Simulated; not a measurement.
ZrGa3:

```
CELL_PARAMETERS angstrom
-1.98550 1.98550 4.36450
1.98550 -1.98550 4.36450
1.98550 1.98550 -4.36450
ATOMIC_POSITIONS crystal
Zr 0.00000 0.00000 0.00000
Ga 0.25000 0.75000 0.50000
Ga 0.75000 0.25000 0.50000
Ga 0.50000 0.50000 0.00000
```

| Property | Result |
| --- | --- |
| Program | unnamed code |
| Task | relaxation of cell and atoms |
| Functional | RPBE |
| Potentials or basis | built-in PAW |
| Cutoff | 420 eV (not typed: the program's choice for these potentials) |
| k mesh | 9 × 9 × 9 |
| Occupations | fermi-dirac, width 0.05 eV |
| Spin | no spin polarisation |

At the start: volume 17.21 Å³/atom.

Question: Where does the relaxation end?

Answer: It ends after 6 steps and the volume is 18.07 Å³/atom (+5.0 %); space group I4/mmm (No. 139, to 0.05 Å).

The path:
| step | energy change (eV) | largest force (eV/Å) | volume (Å³) |
| --- | --- | --- | --- |
| 1 | 0.0000 | 0.0000 | 68.82 |
| 2 | -0.1208 | 0.0000 | 72.66 |
| 3 | -0.1272 | 0.0000 | 72.57 |
| 4 | -0.1288 | 0.0000 | 72.29 |
| 5 | -0.1288 | 0.0000 | 72.26 |
| 6 | -0.1301 | 0.0000 | 72.26 |

Final structure:
```
CELL_PARAMETERS angstrom
-1.97594 1.97594 4.62709
1.97594 -1.97594 4.62709
1.97594 1.97594 -4.62709
ATOMIC_POSITIONS crystal
Zr 0.00000 0.00000 0.00000
Ga 0.25000 0.75000 0.50000
Ga 0.75000 0.25000 0.50000
Ga 0.50000 0.50000 0.00000
```

Caveat: the plane-wave basis is chosen anew once the cell has moved, so the energies of steps on either side of that aren't comparable; the PAW data sets come from PBE, with cores solved anew for the run's functional, which leaves a small shift of forces and pressure.

Timing: the RPBE cell relaxation behind this (4 atoms in its input) needed 32 s of wall time on 2 threads of Arm Neoverse V2, with a peak memory of 0.48 GiB. Command: `dft run input.yaml --threads 2 --pin off --max-ram 5632MiB --backend cpu --events-out ev --progress --plain --runs-dir out`. The host was shared, so the time is rough. The program was a development build.
